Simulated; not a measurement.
# LiAg across functionals

```xyz
2
Lattice="3.1680 0.0000 0.0000 0.0000 3.1680 0.0000 0.0000 0.0000 3.1680" Properties=species:S:1:pos:R:3 pbc="T T T"
Li    0.0000    0.0000    0.0000
Ag    1.5840    1.5840    1.5840
```

Atom numbers follow the list: Li1, Ag2.

The cell is COD entry 9008815, as deposited and not checked against the literature; nothing was relaxed.

One fixed cell is solved with several functionals by all-electron LAPW, scalar-relativistically. A positive pressure means that the functional wants a larger cell.

Sampling and basis: a Γ-centred 13×13×13 k mesh, Fermi–Dirac smearing of 0.05 eV, basis error target 0.5 meV/atom, no spin polarisation.

(1) Order the settings by the pressure that they give at this fixed cell, lowest first.
A. r²SCAN
B. LDA
C. PBEsol
D. PBE

Answers

(1) B (-5.16 GPa), C (-2.44 GPa), A (-1.00 GPa), D (0.39 GPa).

Run times: 4 timed runs behind this (inputs of 2 atoms) took 6.4 to 15 s of wall time each, on one thread (processor not recorded). The program was a development build.
